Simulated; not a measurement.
# SbPt under changes of volume

One of the cells (20.103 Å³/atom); the others are scaled copies at fixed shape and fractional positions:

```
Pt Sb
1.0
     4.12000    0.00000    0.00000
    -2.06000    3.56802    0.00000
     0.00000    0.00000    5.47000
Pt Sb
2 2
Direct
  0.00000 0.00000 0.50000
  0.00000 0.00000 0.00000
  0.66667 0.33333 0.75000
  0.33333 0.66667 0.25000
```

| Quantity | Value |
| --- | --- |
| Program | unnamed code |
| Functional | PBE |
| Potentials or basis | built-in PAW |
| Cutoff | 420 eV (not typed: the program's choice for these potentials) |
| k mesh | 8 × 8 × 5 |
| Occupations | fermi-dirac, width 0.05 eV |
| Spin | no spin polarisation |

```csv
volume (Å³/atom),energy over the lowest point (meV/atom),pressure (GPa)
18.896,?,?
19.299,104.83,17.1
19.701,67.36,13.1
20.103,39.15,9.6
20.505,19.06,6.5
20.907,6.22,3.7
21.309,0.00,1.2
```

Question: What does the run at 18.896 Å³/atom give?

Answer: Energy over the lowest point 152.88 meV/atom; pressure 21.6 GPa.

Worked out: A Birch-Murnaghan fit of order 3 (a polynomial in V^(-2/3)) to the other rows has its minimum at 21.54 Å³/atom, just outside them, with B0 = V·E''(V) = 116 GPa and B' = 5.0 at fixed shape and positions, which overstates the stiffness. It gives 152.66 meV/atom at 18.896 Å³/atom, against the run's 152.88, and -dE/dV = 21.2 GPa, against 21.6.

Energies are extrapolated to zero smearing.

Cost: 7 timed runs behind this (PBE single point; inputs of 4 atoms) took 1.8 to 2.5 s of wall time each (median 2.2 s), on 2 threads of Arm Neoverse V2. Launch command: `dft run input.yaml --threads 2 --pin off --max-ram 5120MiB --backend cpu --events-out ev --progress --plain --runs-dir out`. The hosts were shared with other jobs. The program was a development build.
